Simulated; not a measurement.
HgI2

```xyz
6
Lattice="2.3668 -3.7041 0.0000 2.3668 3.7041 0.0000 0.0000 0.0000 13.9430" Properties=species:S:1:pos:R:3 pbc="T T T"
Hg    2.3668    1.1750   13.8886
Hg    2.3668   -1.1750    6.9171
I     2.3668    3.0418   12.0356
I     2.3668   -3.0418    5.0641
I     2.3668   -0.6897    1.7973
I     2.3668    0.6897    8.7688
```

Atoms are numbered in the order listed.

The cell is COD entry 1535615, as deposited and not checked against the literature; nothing was relaxed.

Spin–orbit coupling is left out, though it moves levels of the heavy atoms by tenths of an eV or more.

Levels of theory: DFT, PBE, all-electron LAPW, scalar-relativistic; DFT, PBE, PAW with the program's default frozen-core files, scalar-relativistic.

For LAPW: a Γ-centred 6×6×2 k mesh, Fermi–Dirac smearing of 0.03 eV, basis error target 1 meV/atom, no spin polarisation. PAW takes a cutoff of 420 eV at this cell. The runs share mesh, smearing and spin set-up. Values come from LAPW unless marked.

| Item | Value |
| --- | --- |
| Pressure at this cell | 1.75 GPa |
| Band gap | 2.02 eV, indirect from the line Γ–Z (0, 0, -0.5) to Y (0.5, -0.5, 0) |
| Stress xx, yy, zz (compression positive) | 1.15, 2.23, 1.87 GPa |
| Largest force | 0.321 eV/Å on I5 |
| Smallest direct gap on the path | 2.25 eV |
| Löwdin charges (with 0.39 e of the cell spilling out of the atomic basis, so their sizes and signs hang on that basis) | Hg1 0.94, I3 -0.37, I5 -0.37 e |
| Bader charges (from the PAW run) | Hg1 +0.39, I3 -0.19, I5 -0.19 e |
| Volume per atom | 40.75 Å³ |

Timing: of two timed runs behind this (inputs of 6 atoms), the shorter needed 64 s of wall time and the longer 6.5 min, on 2 threads (processor not recorded). The program was a development build.
